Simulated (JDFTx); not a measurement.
# AgO (P2_1/c) in JDFTx: reference runs

Reference runs on AgO: the cell as given.

Program: JDFTx 1.7.0 (patched build). These are calculated values, not measurements. Logs are shortened: lines on timing, memory, paths and dates and some standing lists are left out, and cuts for length are marked. The log counts tension as positive stress, the text compression.

### 1 Starting point

The structure is monoclinic, space group P2_1/c (No. 14). Conventional cell: a = 5.852 Å, b = 3.467 Å, c = 5.484 Å, α = 90.00°, β = 107.66°, γ = 90.00°. Ag (site symmetry -1) is surrounded by 4 O at 2.01 to 2.04 Å. Ag (site symmetry -1) has 2 O at 2.15 Å as nearest neighbours. Around O (site symmetry 1) lie 3 Ag at 2.01 to 2.15 Å.

### 2 Single point, PBEsol

File AgO.in:

```
lattice \
   11.0581103635     0.0000000000    -3.1442822431 \
    0.0000000000     6.5524363645     0.0000000000 \
    0.0000000000     0.0000000000     9.8743492749
coords-type Lattice
ion Ag     0.5000000000     0.5000000000     0.0000000000 1
ion Ag     0.5000000000     0.0000000000     0.5000000000 1
ion Ag     0.0000000000     0.5000000000     0.5000000000 1
ion Ag     0.0000000000     0.0000000000     0.0000000000 1
ion O      0.2949000000     0.1530000000     0.7187000000 1
ion O      0.7051000000     0.6530000000     0.7813000000 1
ion O      0.7051000000     0.8470000000     0.2813000000 1
ion O      0.2949000000     0.3470000000     0.2187000000 1

ion-species pseudo/Ag.upf
ion-species pseudo/O.upf
elec-cutoff 42 336
elec-ex-corr gga-PBEsol
kpoint-folding 5 8 5
elec-smearing Fermi 0.0018374661
elec-n-bands 62
electronic-SCF nIterations 100 energyDiffThreshold 1e-09
electronic-minimize nIterations 30 energyDiffThreshold 1e-7
converge-empty-states yes
forces-output-coords Cartesian

dump-name run.$VAR
dump End Ecomponents EigStats BandEigs Kpoints Forces Stress
```

Potentials or basis: PseudoDojo-SR-PBEsol-0.4.1-standard with smoothed tails.

Launch:

```bash
> jdftx -c 1 -i AgO.in -o AgO.out
```

The program printed:

```text
*************** JDFTx 1.7.0 (patched build) ***************

Input parsed successfully to the following command list (including defaults):
[... the input with its defaults ...]

---------- Setting up symmetries ----------

Found 4 point-group symmetries of the bravais lattice
Found 4 space-group symmetries with basis
Applied RMS atom displacement 1.60749e-17 bohrs to make symmetries exact.

---------- Initializing the Grid ----------
R =
[      11.0581            0     -3.14428  ]
[            0      6.55244            0  ]
[            0            0      9.87435  ]
unit cell volume = 715.471
G =
[   0.568197         -0   0.180931  ]
[          0   0.958908         -0  ]
[          0          0   0.636314  ]
Minimum fftbox size, Smin = [  92  56  88  ]
Chosen fftbox size, S = [  96  56  90  ]

---------- Initializing tighter grid for wavefunction operations ----------
R =
[      11.0581            0     -3.14428  ]
[            0      6.55244            0  ]
[            0            0      9.87435  ]
unit cell volume = 715.471
G =
[   0.568197         -0   0.180931  ]
[          0   0.958908         -0  ]
[          0          0   0.636314  ]
Minimum fftbox size, Smin = [  68  40  64  ]
Chosen fftbox size, S = [  70  40  64  ]

---------- Exchange Correlation functional ----------
Initalized PBEsol GGA exchange.
Initalized PBEsol GGA correlation.

---------- Setting up pseudopotentials ----------
Width of ionic core gaussian charges (only for fluid interactions / plotting) set to 0

Reading pseudopotential file 'pseudo/Ag.upf':
  'Ag' pseudopotential, 'PBESOL' functional
  Generated using ONCVPSP code by D. R. Hamann
  19 valence electrons, 4 orbitals, 6 projectors, 1001 radial grid points, with lMax = 2
    4S    l: 0   occupation:  2.0   eigenvalue: -3.490036
    4P    l: 1   occupation:  6.0   eigenvalue: -2.150336
    4D    l: 2   occupation: 10.0   eigenvalue: -0.273895
    5S    l: 0   occupation:  1.0   eigenvalue: -0.162475
  Core radius for overlap checks: 1.53 bohrs.

Reading pseudopotential file 'pseudo/O.upf':
  'O' pseudopotential, 'PBESOL' functional
  Generated using ONCVPSP code by D. R. Hamann
  6 valence electrons, 2 orbitals, 5 projectors, 936 radial grid points, with lMax = 2
    2S    l: 0   occupation:  2.0   eigenvalue: -0.874950
    2P    l: 1   occupation:  4.0   eigenvalue: -0.329796
  Core radius for overlap checks: 1.39 bohrs.

Initialized 2 species with 8 total atoms.

Folded 1 k-points by 5x8x5 to 200 k-points.

---------- Setting up k-points, bands, fillings ----------
Reduced to 65 k-points under symmetry.
Computing the number of bands and number of electrons
Calculating initial fillings.
nElectrons: 100.000000   nBands: 62   nStates: 65

----- Setting up reduced wavefunction bases (one per k-point) -----
average nbasis = 9302.615 , ideal nbasis = 9301.653

---------- Setting up ewald sum ----------
Optimum gaussian width for ewald sums = 2.523050 bohr.
Real space sum over 891 unit cells with max indices [  4  5  4  ]
Reciprocal space sum over 3179 terms with max indices [  8  5  8  ]

---------- Allocating electronic variables ----------
Initializing wave functions:  linear combination of atomic orbitals
Note: number of bands (62) exceeds available atomic orbitals (56)
Ag pseudo-atom occupations:   s ( 2 1 )  p ( 6 )  d ( 10 )
O pseudo-atom occupations:   s ( 2 )  p ( 4 )
	FillingsUpdate:  mu: +0.668358928  nElectrons: 100.000000
LCAOMinimize: Iter:   0  F: -651.8943237524810002  |grad|_K:  5.158e-03  alpha:  1.000e+00
	FillingsUpdate:  mu: +0.480596430  nElectrons: 100.000000
LCAOMinimize: Iter:   1  F: -652.8298769426507988  |grad|_K:  1.472e-03  alpha:  4.204e-01  linmin:  1.811e-01  cgtest: -1.282e+00
LCAOMinimize: 	Bad step direction: g.d > 0.
[... 18 lines of inner loops ...]
LCAOMinimize: Iter:   8  F: -652.9445821027653665  |grad|_K:  6.887e-07  alpha:  7.052e-01  linmin: -2.614e-04  cgtest: -1.171e-03
	FillingsUpdate:  mu: +0.470246526  nElectrons: 100.000000
LCAOMinimize: Iter:   9  F: -652.9445821232312710  |grad|_K:  6.211e-08  alpha:  3.454e-01  linmin:  3.878e-04  cgtest: -6.430e-03
LCAOMinimize: Converged (|Delta F|<1.000000e-06 for 2 iters).

-------- Electronic minimization -----------
Will mix electronic density at each iteration.
	FillingsUpdate:  mu: +0.470246526  nElectrons: 100.000000
	FillingsUpdate:  mu: +0.458674257  nElectrons: 100.000000
SCF: Cycle:  0   F: -653.090935158832622   dF: -1.464e-01   |Residual|: 3.555e-01   |deigs|: 6.286e-02
	FillingsUpdate:  mu: +0.442202894  nElectrons: 100.000000
SCF: Cycle:  1   F: -653.193107904053932   dF: -1.022e-01   |Residual|: 1.591e-01   |deigs|: 2.554e-02
	FillingsUpdate:  mu: +0.442196139  nElectrons: 100.000000
SCF: Cycle:  2   F: -653.226188107624125   dF: -3.308e-02   |Residual|: 4.351e-02   |deigs|: 1.167e-02
	FillingsUpdate:  mu: +0.442127484  nElectrons: 100.000000
SCF: Cycle:  3   F: -653.227923610763014   dF: -1.736e-03   |Residual|: 2.373e-02   |deigs|: 3.691e-03
	FillingsUpdate:  mu: +0.441987641  nElectrons: 100.000000
SCF: Cycle:  4   F: -653.228196968064481   dF: -2.734e-04   |Residual|: 5.930e-03   |deigs|: 1.052e-03
	FillingsUpdate:  mu: +0.441993079  nElectrons: 100.000000
SCF: Cycle:  5   F: -653.228206281165285   dF: -9.313e-06   |Residual|: 1.691e-03   |deigs|: 1.127e-04
	FillingsUpdate:  mu: +0.442021165  nElectrons: 100.000000
SCF: Cycle:  6   F: -653.228208139881986   dF: -1.859e-06   |Residual|: 5.958e-04   |deigs|: 7.262e-05
	FillingsUpdate:  mu: +0.442028908  nElectrons: 100.000000
SCF: Cycle:  7   F: -653.228208407415877   dF: -2.675e-07   |Residual|: 1.489e-04   |deigs|: 3.580e-05
	FillingsUpdate:  mu: +0.442029736  nElectrons: 100.000000
SCF: Cycle:  8   F: -653.228208471357675   dF: -6.394e-08   |Residual|: 7.286e-05   |deigs|: 1.147e-05
	FillingsUpdate:  mu: +0.442031865  nElectrons: 100.000000
SCF: Cycle:  9   F: -653.228208491024247   dF: -1.967e-08   |Residual|: 2.229e-05   |deigs|: 9.913e-06
	FillingsUpdate:  mu: +0.442031910  nElectrons: 100.000000
SCF: Cycle: 10   F: -653.228208496087859   dF: -5.064e-09   |Residual|: 7.630e-06   |deigs|: 8.725e-06
	FillingsUpdate:  mu: +0.442031687  nElectrons: 100.000000
SCF: Cycle: 11   F: -653.228208497840569   dF: -1.753e-09   |Residual|: 4.226e-06   |deigs|: 7.823e-06
	FillingsUpdate:  mu: +0.442031907  nElectrons: 100.000000
SCF: Cycle: 12   F: -653.228208498463232   dF: -6.227e-10   |Residual|: 2.096e-06   |deigs|: 7.969e-06
	FillingsUpdate:  mu: +0.442031858  nElectrons: 100.000000
SCF: Cycle: 13   F: -653.228208498702884   dF: -2.397e-10   |Residual|: 1.355e-06   |deigs|: 7.607e-06
SCF: Converged (|Delta E|<1.000000e-09 for 2 iters).

Setting wave functions to eigenvectors of Hamiltonian
Converging empty states (this may take a while): |deigs|: 1.783e-04

# Stress tensor in Cartesian coordinates [Eh/a0^3]:
[  2.30884e-05            0   8.5464e-05  ]
[            0  3.61901e-05            0  ]
[   8.5464e-05            0  2.85628e-05  ]

# Ionic positions in lattice coordinates:
ion Ag   0.500000000000000   0.500000000000000   0.000000000000000 1
ion Ag   0.500000000000000   0.000000000000000   0.500000000000000 1
ion Ag   0.000000000000000   0.500000000000000   0.500000000000000 1
ion Ag   0.000000000000000   0.000000000000000   0.000000000000000 1
ion O   0.294900000000000   0.153000000000000   0.718700000000000 1
ion O   0.705100000000000   0.653000000000000   0.781300000000000 1
ion O   0.705100000000000   0.847000000000000   0.281300000000000 1
ion O   0.294900000000000   0.347000000000000   0.218700000000000 1

# Forces in Cartesian coordinates:
force Ag   0.000000000000000  -0.000000000000000   0.000000000000000 1
force Ag   0.000000000000000  -0.000000000000000   0.000000000000000 1
force Ag   0.000000000000000  -0.000000000000000  -0.000000000000000 1
force Ag   0.000000000000000   0.000000000000000   0.000000000000000 1
force O  -0.006303420174857   0.005754141547413   0.000374872807425 1
force O   0.006303420174857   0.005754141547413  -0.000374872807425 1
force O   0.006303420174857  -0.005754141547413  -0.000374872807425 1
force O  -0.006303420174857  -0.005754141547413   0.000374872807425 1

# Energy components:
   Eewald =     -454.0090140540826269
       EH =      174.2438260590419077
     Eloc =     -534.0982536203136988
      Enl =      -18.0466830409419714
      Exc =     -108.1673930406314241
 Exc_core =       32.0030077944816966
       KE =      254.8465272440779188
-------------------------------------
     Etot =     -653.2279826583680915
       TS =        0.0002258403348144
-------------------------------------
        F =     -653.2282084987028838

IonicMinimize: Iter:   0  F: -653.228208498702884  |grad|_K:  3.488e-03
IonicMinimize: None of the convergence criteria satisfied after 0 iterations.

#--- Lowdin population analysis ---
# oxidation-state Ag +1.143 +1.143 +0.652 +0.652
# oxidation-state O -0.803 -0.803 -0.803 -0.803

Dumping 'run.eigStats' ...
	eMin: -2.945754 at state 15 ( [ +0.200000 +0.000000 +0.000000 ] spin 0 )
	HOMO: +0.438952 at state 15 ( [ +0.200000 +0.000000 +0.000000 ] spin 0 )
	mu  : +0.442032
	LUMO: +0.443391 at state 0 ( [ +0.000000 +0.000000 +0.000000 ] spin 0 )
	eMax: +0.920224 at state 18 ( [ +0.200000 +0.000000 -0.400000 ] spin 0 )
	HOMO-LUMO gap: +0.004439
	Optical gap  : +0.016074 at state 19 ( [ +0.200000 +0.000000 -0.200000 ] spin 0 )
Done!
[note: the HOMO, LUMO and gaps printed at the end count levels as full or empty at half filling, so they show a gap where a level is partly filled]
```

Wall time 17 min (1 thread of Intel Xeon 6975P-C (Granite Rapids), shared host); peak memory 1.8 GiB.

Results:

| Item | Value |
| --- | --- |
| Free energy | -17775.2451 eV |
| Pressure | -0.9 GPa |
| Largest force | 0.439 eV/Å |
| Band gap on the k mesh | none (metal or under the smearing width) |
| Loewdin charges | Ag +1.14, +0.65; O -0.80 e |

Forces on the atoms (eV/Å):
```
Ag   0.000  0.000  0.000
Ag   0.000  0.000  0.000
Ag   0.000  0.000  0.000
Ag   0.000  0.000  0.000
O   -0.324  0.296  0.019
O    0.324  0.296 -0.019
O    0.324 -0.296 -0.019
O   -0.324 -0.296  0.019
```

Stress tensor (GPa, compression positive):
```
-0.68  0.00 -2.51
 0.00 -1.06  0.00
-2.51  0.00 -0.84
```

Levels at points of the mesh, in eV from the Fermi level:
```tsv
k point	band 48	band 49	band 50	band 51	band 52	band 53
(0.00, 0.00, 0.00)	-1.62	-0.66	0.04	0.97	1.38	1.55
(0.00, 0.50, 0.00)	-1.47	-0.95	-0.95	1.11	1.11	4.51
```
